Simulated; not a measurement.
Structure from Materials Project entry mp-570485 (possibly hypothetical), not relaxed further.

SrAlSiH: DFT, PBE, all-electron LAPW, scalar-relativistic.

Command: `dft run input.yaml --threads 1 --pin off --max-ram 3072MiB --backend cpu --events-out ev --progress --plain --runs-dir out` The run took about 59 s on 1 thread of a shared machine.

```yaml
crystal:
  lattice:
    - [4.229390708, 0.0, 0.0]
    - [-2.114695354, 3.6627597956, 0.0]
    - [0.0, 0.0, 4.964784]
  atoms:
    - { symbol: Sr, position: [0.0, 0.0, 0.000185] }
    - { symbol: Al, position: [0.6666666667, 0.3333333333, 0.460426] }
    - { symbol: Si, position: [0.3333333333, 0.6666666667, 0.554735] }
    - { symbol: H, position: [0.6666666667, 0.3333333333, 0.107654] }
kpoints:
  mp_grid: { grid: [7, 7, 5] }
  band_path:
    path:
      - [0.0, 0.0, 0.0]
      - [0.5, 0.0, 0.0]
      - [0.3333333333, 0.3333333333, 0.0]
      - [0.0, 0.0, 0.0]
      - [0.0, 0.0, 0.5]
      - [0.5, 0.0, 0.5]
      - [0.3333333333, 0.3333333333, 0.5]
      - [0.0, 0.0, 0.5]
      - [0.5, 0.0, 0.5]
    npoints: 8
scf:
  occupations: { method: fermi_dirac, width: 0.02 }
hamiltonian:
  xc: pbe
  pseudopotentials: { kind: all_electron, lapw: { basis_error: 0.001 } }
output:
  forces: true
  stress: true
  eigenvalues: true
  populations: true
  dos: { projected: true, de: 0.2, e_range: [-14, 8] }
```

Output:

```
Sr: projections on atomic orbitals take those of the free atom 1s2 2s2 2p6 3s2 3p6 3d10 4s2 4p6 5s2, of charge +0.00 (hamiltonian.pseudopotentials.projection_atoms)
Al: projections on atomic orbitals take those of the free atom 1s2 2s2 2p6 3s2 3p1, of charge +0.00 (hamiltonian.pseudopotentials.projection_atoms)
Si: projections on atomic orbitals take those of the free atom 1s2 2s2 2p6 3s2 3p2, of charge +0.00 (hamiltonian.pseudopotentials.projection_atoms)
H: projections on atomic orbitals take those of the free atom 1s1, of charge +0.00 (hamiltonian.pseudopotentials.projection_atoms)
LAPW: plane waves up to 8.727 Å⁻¹, error target 1.0e-3 eV per atom; small_component_spin mean_spin; H in spheres of 0.661 Å, 1 of its electrons in bands, Dirac shells []; Al in spheres of 1.090 Å, 11 of its electrons in bands, Dirac shells []; Si in spheres of 1.175 Å, 12 of its electrons in bands, Dirac shells []; Sr in spheres of 1.175 Å, 28 of its electrons in bands, Dirac shells []
Engine: dft
Pseudopotentials: kind: all_electron
Pseudopotential: Sr, LAPW, valence charge 28, Koelling and Harmon's equation, gaussian nucleus
Pseudopotential: Al, LAPW, valence charge 11, Koelling and Harmon's equation, gaussian nucleus
Pseudopotential: Si, LAPW, valence charge 12, Koelling and Harmon's equation, gaussian nucleus
Pseudopotential: H, LAPW, valence charge 1, Koelling and Harmon's equation, gaussian nucleus
Functional definition: PBE
  parameter kappa = 0.804
  parameter beta = 0.06672455060314922
  exchange = pbe_x(kappa = kappa, mu = beta*pi^2/3)
  correlation = pbe_c(beta = beta)
Crystal: 4 atoms, lattice volume = 76.911 Å³
Basis set: ecut = 290.1883943905948 eV, 835 PW (Γ), exchange–correlation at level 2
Bands: 32, of which v1, the nominal top of the filled ones, is band 26 counted from 1 (25 counted from 0)
Symmetry: 6 space group operations
Space group: P3m1 (ITA 156), of the structure as read, at distance tolerance 4.3e-5 Å
k-points: 32 of 245 (time reversal used)
Non-local potential: Sr, projectors of the file, none
Non-local potential: Al, projectors of the file, none
Non-local potential: Si, projectors of the file, none
Non-local potential: H, projectors of the file, none
Initial density: superposition of atomic densities (chi_scale 0.1, normalization cell, long waves kept (reshape's long-wave potential 0.01 eV rms))
Initial wavefunctions: plane waves of lowest kinetic energy (no species holds an atomic orbital)
Functional: x = pbe(κ = 0.804, μ = 0.2195149727645171), c = pbe(β = 0.06672455060314922)
iter 1 solved again at ethr=2.97e-3 eV; its pass at ethr=1.00e-1 eV (dr2=1.54e0 eV) is discarded
SCF iter   1: F=—  HF=-101037.037657 eV  |F-HF|=—  |Δ(HF+E_count)|=         —  Δρ=3.86e-2  dr2=1.55e0  ethr=2.97e-3  ⟨swp⟩=2.0  Hψ=6737  notcnv=0
preconditioner: auto → Resta (q_TF=auto, 2.556 Å⁻¹)  ε∞=2.8  [insulator: Δε(μ)=1.275 eV  Ē_g=12.542 eV  σ=0.020 eV  W_gap=1.00  n_scr=22 (ndim 8)  ℏωp=16.9 eV  f_vac=0.000  D(μ)=0.00/eV (n_scr^D=0)  ε∞_Penn≈2.8]
SCF iter   2: F=—  HF=-101036.616826 eV  |F-HF|=—  |Δ(HF+E_count)|=   4.21e-1  Δρ=1.93e-2  dr2=3.88e-1  ethr=2.97e-3  ⟨swp⟩=3.0  Hψ=3008  notcnv=0
iter 3 solved again at ethr=1.87e-5 eV; its pass at ethr=7.45e-4 eV (dr2=9.72e-3 eV) is discarded
SCF iter   3: F=—  HF=-101036.518620 eV  |F-HF|=—  |Δ(HF+E_count)|=   9.82e-2  Δρ=3.17e-3  dr2=9.68e-3  ethr=1.87e-5  ⟨swp⟩=2.0  Hψ=5300  notcnv=0
SCF iter   4: F=—  HF=-101036.522374 eV  |F-HF|=—  |Δ(HF+E_count)|=         —  Δρ=7.54e-4  dr2=5.63e-4  ethr=1.86e-5  ⟨swp⟩=3.0  Hψ=3035  notcnv=0
the basis was enlarged: its passes take 271.1 KiB over the memory plan, 1 of 1 planned eigensolver slots
SCF iter   5: F=—  HF=-101036.522146 eV  |F-HF|=—  |Δ(HF+E_count)|=   2.29e-4  Δρ=2.49e-4  dr2=5.08e-5  ethr=1.08e-6  ⟨swp⟩=3.0  Hψ=2885  notcnv=0
SCF iter   6: F=—  HF=-101036.522194 eV  |F-HF|=—  |Δ(HF+E_count)|=   4.86e-5  Δρ=7.34e-5  dr2=4.56e-6  ethr=9.76e-8  ⟨swp⟩=3.0  Hψ=2912  notcnv=0
SCF iter   7: F=—  HF=-101036.522194 eV  |F-HF|=—  |Δ(HF+E_count)|=   3.57e-7  Δρ=2.47e-5  dr2=5.63e-7  ethr=8.77e-9  ⟨swp⟩=3.0  Hψ=2903  notcnv=0
SCF iter   8: F=-101036.522194 eV  HF=-101036.522194 eV  |F-HF|=5.63e-9  |Δ(HF+E_count)|=   1.45e-7  Δρ=5.24e-6  dr2=2.79e-8  ethr=1.08e-9  ⟨swp⟩=3.0  Hψ=2900  notcnv=0
SCF 1 converged in 8 iterations: F = -101036.522194 eV  dr2 = 2.79e-8
NSCF: frozen V_eff on 65 k-points
SCF converged after 8 iterations
Free energy (F): -101036.522194 eV
Harris-Foulkes:  -101036.522194 eV  (|F-HF|=5.63e-9)
Internal energy: -101036.522194 eV  (E = F + TS)
E sigma→0 (E₀):  -101036.522194 eV
Fermi energy:    8.348106 eV
--- Per-component energies (eV) ---
  E_band       = -4558.529677
  E_kinetic    = 103638.345684
  E_xc         = -3948.662917
  E_electrostatic = -200726.204961  (all electrons and nuclei)
  E_smearing   = -0.000000  (= −TS)
  E_closure    = 0.000000  (closes the sum)
  E_atoms      = -101020.618582  (free atoms, spherical and without spin; not in F)
  Σ components = -101036.522194   (vs F -101036.522194, Δ=0.00e0)
  Basis errors (estimates in eV, not in F): energy 4.4e-4 per atom: plane waves 3.9e-4 (2.4e-4 summed), levels above the bands 4.7e-100, relativity 6.1e-8, radial functions 4.3e-5, core shells 6.6e-12; eigenvalues (radial functions only) 5.7e-6; not estimated: angular momenta, meshes, grids; target (lapw.basis_error) 1.0e-3; muffin-tin radii H 0.661 Å, Al 1.090 Å, Si 1.175 Å, Sr 1.175 Å
--- Forces (eV/Å), atoms counted from 1 ---
  atom   1  Sr     0.00000000     0.00000000     0.01191217
  atom   2  Al     0.00000000     0.00000000     0.00952305
  atom   3  Si     0.00000000    -0.00000000     0.00011274
  atom   4  H     -0.00000000    -0.00000000    -0.02153202
  max |Σ_I F_I| component: 1.59e-5 eV/Å
--- Stress (GPa, compression-positive) ---
       -0.010007       0.000000      -0.000000
        0.000000      -0.010007       0.000000
       -0.000000       0.000000      -0.181316
  P = ⅓ Tr σ = -0.0671 GPa (-0.671 kbar)
--- Band table (eV; the first three rows and the last of 32) ---
  k-point 0: bands = ["-319.6055", "-241.9795", "-241.9718", "-241.9718", "-124.9695", "-113.9205", "-113.9177", "-113.9177", "-113.9123", "-113.9123", "-94.8297", "-81.0063", "-81.0063", "-80.9911", "-56.3097", "-56.2807", "-56.2807", "-26.9471", "-9.0581", "-8.8923", "-8.8923", "-1.1955", "3.7430", "6.7337", "7.5120", "7.5120", "9.6919", "11.1117", "11.1117", "12.5001", "12.5001", "12.8290"]
  k-point 1: bands = ["-319.6055", "-241.9795", "-241.9718", "-241.9718", "-124.9695", "-113.9205", "-113.9177", "-113.9177", "-113.9123", "-113.9123", "-94.8297", "-81.0063", "-81.0063", "-80.9911", "-56.3097", "-56.2807", "-56.2807", "-26.9469", "-9.0783", "-8.8913", "-8.8913", "-1.0087", "3.1902", "7.2339", "7.6219", "7.6219", "9.9237", "10.5264", "10.5264", "11.9153", "11.9153", "12.3410"]
  k-point 2: bands = ["-319.6055", "-241.9795", "-241.9718", "-241.9718", "-124.9695", "-113.9205", "-113.9177", "-113.9177", "-113.9123", "-113.9123", "-94.8297", "-81.0063", "-81.0063", "-80.9911", "-56.3097", "-56.2807", "-56.2807", "-26.9464", "-9.1105", "-8.8897", "-8.8897", "-0.6362", "2.3931", "7.8346", "7.8346", "7.9706", "10.0213", "10.0213", "10.2422", "11.0665", "11.0665", "11.6542"]
  k-point 31: bands = ["-319.6055", "-241.9795", "-241.9718", "-241.9718", "-124.9695", "-113.9205", "-113.9177", "-113.9177", "-113.9123", "-113.9123", "-94.8297", "-81.0063", "-81.0063", "-80.9911", "-56.3097", "-56.2808", "-56.2808", "-26.9325", "-9.0762", "-9.0457", "-9.0054", "0.9680", "2.2717", "4.4193", "5.2917", "6.9673", "10.6095", "11.8418", "12.2209", "12.7876", "12.9945", "13.7974"]
--- Löwdin populations: 4 sites ---
  site symbol       q [e]
     0     Sr     36.2676
     1     Al     13.2319
     2     Si     14.8848
     3      H      1.3505
  spilling = 0.004018 (of n_electrons = 66.000000)
```

populations.tsv:

```
# site	symbol	l	j	q
# orbitals = lowdin
# n_electrons = 66.000000
# spilling = 0.004018
# projection_atom_Sr: 1s2 2s2 2p6 3s2 3p6 3d10 4s2 4p6 5s2
# projection_atom_Al: 1s2 2s2 2p6 3s2 3p1
# projection_atom_Si: 1s2 2s2 2p6 3s2 3p2
# projection_atom_H: 1s1
0	Sr	0_1S	-	1.999998
0	Sr	0_2S	-	1.999905
0	Sr	0_3S	-	1.998187
0	Sr	0_4S	-	1.960969
0	Sr	0_5S	-	0.328406
0	Sr	1_2P	-	6.000000
0	Sr	1_3P	-	5.999933
0	Sr	1_4P	-	5.980221
0	Sr	2_3D	-	9.999991
1	Al	0_1S	-	1.999838
1	Al	0_2S	-	1.985461
1	Al	0_3S	-	0.955773
1	Al	1_2P	-	5.995703
1	Al	1_3P	-	2.295167
2	Si	0_1S	-	1.999815
2	Si	0_2S	-	1.985401
2	Si	0_3S	-	1.266386
2	Si	1_2P	-	5.997480
2	Si	1_3P	-	3.635691
3	H	0_1S	-	1.350474
```
